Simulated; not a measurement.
## CsH at 32 GPa: from Born charge to LO–TO splitting and polaron coupling

These are results of DFT PBEsol, scalar-relativistic, plane waves, PAW, not measurements. Settings: 420 eV plane-wave cutoff, Γ-centred 8×8×8 mesh, fixed occupations. No spin polarisation. Phonons by linear response, acoustic sum rule imposed.

The cell, relaxed at 32 GPa:
```
CELL_PARAMETERS angstrom
3.09218 0.00000 0.00000
0.00000 3.09218 0.00000
0.00000 0.00000 3.09218
ATOMIC_POSITIONS crystal
Cs 0.00000 0.00000 0.00000
H 0.50000 0.50000 0.50000
```

Spin–orbit coupling is left out, which matters for heavy elements. Other phases may be more stable at this pressure. The run warned that the force constants aren't converged on this k mesh, so the frequencies and all that is formed from them are rough. The bands were filled as in an insulator; under compression the gap may have closed between mesh points.

Linear response gives ν_TO = 883.2 cm⁻¹, Born charges ±1.214 e (positive on Cs) and ε∞ = 6.210. The primitive cell holds 29.566 Å³, and the masses are 132.905 and 1.008 amu.

Problem. Find ν_LO and the static dielectric constant.

Solution. The long-wave field adds a restoring force: ω_LO² − ω_TO² = Z*²e²/(ε_vac ε∞ μV). In these units ν_LO² − ν_TO² = 4.92064×10⁷ Z*²/(μ V ε∞) cm⁻², with μ = m₁m₂/(m₁ + m₂) = 1.000 amu: 394677 cm⁻². So ν_LO = √(883.2² + 394677) = 1083.8 cm⁻¹, and the run gives 1083.8. Lyddane–Sachs–Teller then gives ε0 = ε∞ (ν_LO/ν_TO)² = 9.35, against 9.35 in the run (it forms both from the same three quantities, so the match checks the arithmetic only). Between ν_TO and ν_LO the dielectric function is negative and an undamped crystal reflects fully: a reststrahlen band from 9.2 to 11.3 μm.

Problem. What do the Clausius–Mossotti polarisability and the Szigeti charge come to?

Solution. With the Lorentz local field, α = (3V/4π)(ε∞ − 1)/(ε∞ + 2) = 4.48 Å³ for the pair, and e_S = 3Z*/(ε∞ + 2) = 0.44 e. The Born charge includes the electrons' response to the dipole's own local field, and e_S takes that enhancement out. The Lorentz field assumes point-like polarisable ions, a poor picture once ε∞ is this large, since the electron clouds then overlap or are shared, so both numbers are formal here.

Problem. How strongly does a slow electron couple to the LO mode?

Solution. For one isotropic parabolic band, Fröhlich's constant is α_F = (1/ε∞ − 1/ε0) √(m* Ry/ħω_LO), with Ry = 13.606 eV, ħω_LO = 134.4 meV and m* in free-electron masses: α_F = 0.0541 × 10.06 × √m* = 0.54 √m*. The band mass isn't part of this run; for m* = 0.1, 0.3 and 1 it gives 0.17, 0.30, 0.54. In weak coupling the polaron lies α_F ħω_LO below the band edge (40 meV at m* = 0.3) with a mass m*(1 + α_F/6); past α_F of about 5 or 6 that expansion fails. A semilocal functional's ε∞ tends to be too large, which taken alone lowers α_F.

This CsCl-type form isn't the usual stable structure of the compound at low pressure.

The PBEsol phonon run behind this needed 16 s of wall time on one thread (processor not recorded). The program was a development build.
